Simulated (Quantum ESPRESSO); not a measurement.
Crystal: ZrO2.

```
Zr O
1.0
     0.00000    2.54507    2.54507
     2.54507    0.00000    2.54507
     2.54507    2.54507    0.00000
Zr O
1 2
Direct
  0.00000 0.00000 0.00000
  0.75000 0.75000 0.75000
  0.25000 0.25000 0.25000
```

Measurements of this composition are mostly on another form, of space group No. 14.

| Quantity | Value |
| --- | --- |
| Program | Quantum ESPRESSO 7.5 |
| Task | phonons |
| Functional | PBE |
| Dispersion | D2 |
| Potentials or basis | PseudoDojo 0.5 SR PBE stringent |
| Cutoff | 1252 eV |
| Density cutoff | 5007 eV |
| k mesh | 4 × 4 × 4, shifted |
| Occupations | fermi-dirac, width 0.05 eV |
| Spin | no spin polarisation |
| Hubbard terms | Zr d U = 5 eV |
| Start of the occupations | default |
| Hubbard projectors | atomic |
| Mixing beta | 0.3 |
| Most SCF iterations | 120 |
| SCF threshold | 6e-10 Ry |

The first run showed a gap, so the response started from a second, tighter run with fixed occupations.

At Γ the optical frequencies without the macroscopic field are 313 313 313 566 566 566 cm⁻¹, at a pressure of 4.5 GPa.

Problem. How do the modes respond when the cell is scaled evenly, at fixed shape?

Solution. The highest of these modes has a Grüneisen parameter of 1.37 and moves by +3.3 cm⁻¹ per GPa. None of the listed modes softens on compression. The pressures give a bulk modulus of about 237 GPa.

Frequencies at 99 % and 101 % of the volume (pressures 7.0 and 2.2 GPa), ions relaxed:
| mode | 99 % (cm⁻¹) | 101 % (cm⁻¹) | Grüneisen parameter |
| --- | --- | --- | --- |
| 4 | 321.2 | 305.5 | 2.50 |
| 5 | 321.2 | 305.5 | 2.50 |
| 6 | 321.2 | 305.5 | 2.50 |
| 7 | 573.8 | 558.3 | 1.37 |
| 8 | 573.8 | 558.3 | 1.37 |
| 9 | 573.8 | 558.3 | 1.37 |

Modes are matched by their order; those that don't vary smoothly over the three volumes are left out.

Caveat: the k mesh is coarse; the cell is more than 3 GPa from zero pressure, which shifts response properties; with a Hubbard term this threshold can leave some cm⁻¹.

Time and hardware: the PBE+D2+U phonon run behind this took 9.4 min on one thread of Intel Xeon 6975P-C (Granite Rapids). The host was shared with other jobs, which can slow a run.
